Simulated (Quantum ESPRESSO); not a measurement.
# CSO: zone-centre phonons and dielectric response under several settings

```
CELL_PARAMETERS angstrom
3.29399 1.90179 2.02352
-3.29399 1.90179 2.02352
0.00000 -3.80357 2.02352
ATOMIC_POSITIONS crystal
S 0.54100 0.54100 0.54100
O 0.99149 0.99149 0.99149
C 0.79770 0.79770 0.79770
```

The cell comes from a database or a generator and needn't be the stable form of this composition.

All runs used Quantum ESPRESSO 7.5; k mesh 4 × 4 × 4, shifted; relaxed cell; no spin polarisation; cutoff 1143 eV; occupations smeared at first, fixed for the response.

```csv
level,potentials,volume (Å³/atom),pressure (GPa),lowest optical mode without the field (cm⁻¹),highest optical mode without the field (cm⁻¹),highest mode with the field (cm⁻¹),ε∞ (mean),ε0 (mean),Born charge of atom 1 (e)
LDA,PseudoDojo 0.4.1 SR LDA standard,18.01,0.0,114,2031,2121,2.97,3.2,-0.27
PBEsol,PseudoDojo 0.4.1 SR PBEsol standard,24.00,0.0,66,2035,2107,2.28,2.5,-0.29
AM05,PseudoDojo 0.4.1 SR PBE standard,?,0.2,?,?,?,?,?,?
BLYP,PseudoDojo 0.4.1 SR PBE standard,30.73,0.2,46,1971,2033,1.94,2.1,-0.29
WC,PseudoDojo 0.4.1 SR PBE standard,28.60,0.1,51,2037,2100,2.00,2.2,-0.29
vdW-DF-cx,PseudoDojo 0.4.1 SR PBE standard,23.46,0.0,84,2010,2084,2.31,2.5,-0.29
```

Question: What stands in the row left open?

Answer: Volume 30.59 Å³/atom; lowest optical mode without the field 47 cm⁻¹; highest optical mode without the field 2052 cm⁻¹; highest mode with the field 2111 cm⁻¹; ε∞ 1.92; ε0 2.1; Born charge of atom 1 -0.29 e.

Caveats: the potentials were made for another functional, which shifts forces and pressure (some runs); the volume moved by over 15 % at a fixed basis, so the end points are rough (some runs).

For the row left open. Caveat: the potentials were made for another functional, which shifts forces and pressure; the volume moved by over 15 % at a fixed basis, so the end points are rough.

Wall-clock times: LDA phonon run, 77 s; PBEsol phonon run, 85 s; WC phonon run, 90 s; AM05 phonon run, 1.7 min; BLYP phonon run, 1.8 min; vdW-DF-cx phonon run, 3.7 min. They ran on 4 MPI ranks of AMD EPYC 9R45 (Zen 5). Each time covers all that its run computed. The hosts were shared with other jobs, which can slow a run.
